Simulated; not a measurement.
The calculation used DFT PBE, scalar-relativistic, plane waves, PAW, and for the lanthanide a 4f-in-core norm-conserving potential. All cells share a 630 eV cutoff and Γ-centred k meshes spaced at most about 0.3 Å⁻¹ (about 0.25 or finer for metals, 2π included). No spin polarisation.

Temperature and zero-point effects are left out.

Two forms of DyAg were relaxed alike.

A. Space group P6_3/mmc (No. 194), hexagonal, a = 5.043 Å, c = 8.940 Å. Dy on a site of symmetry -3m has 6 Ag at 3.02 Å and 6 Dy at 3.67 Å; around Dy on a site of symmetry -6m2 lie 2 Ag at 3.04 Å, 6 Ag at 3.24 Å and 6 Dy at 3.67 Å; around Ag lie 1 Ag at 2.85 Å, 4 Dy at 3.02–3.04 Å, 3 Dy at 3.24 Å and 3 Ag at 3.33 Å.

B. Space group P-6m2 (No. 187), hexagonal, a = 3.852 Å, c = 4.097 Å. Dy has 6 Ag at 3.02 Å, 6 Dy at 3.85 Å and 2 Dy at 4.10 Å; Ag has 6 Dy at 3.02 Å.

Question: Which form is favoured at zero pressure, and by what margin per atom?

Answer: A is lower, by 139 meV/atom. A has space group P6_3/mmc (No. 194), 24.6 Å³/atom and no gap on its mesh; B has the tungsten carbide type, space group P-6m2 (No. 187), 26.3 Å³/atom and no gap. Counting all near atoms (those within 1.25 times the shortest distance at each site; a plus sign parts nearer from farther groups; a slash parts the counts of unlike sites), A has Dy 6+6/8+6, Ag 11 and B has Dy 6, Ag 6. The denser one is the lower, and pressure would at first widen the difference. Both come from invented guesses. The lowest form computed isn't among them: it has the caesium chloride type, space group Pm-3m (No. 221), 23.9 Å³/atom, is reached from a cell as deposited in COD and lies 73 meV/atom below the best shown.

Cells relaxed within their symmetry can be saddle points. Some types were kept out of the candidates beforehand, so the set may lack a known form.

The lanthanide is trivalent by construction, without f bands, f moments or other valences.
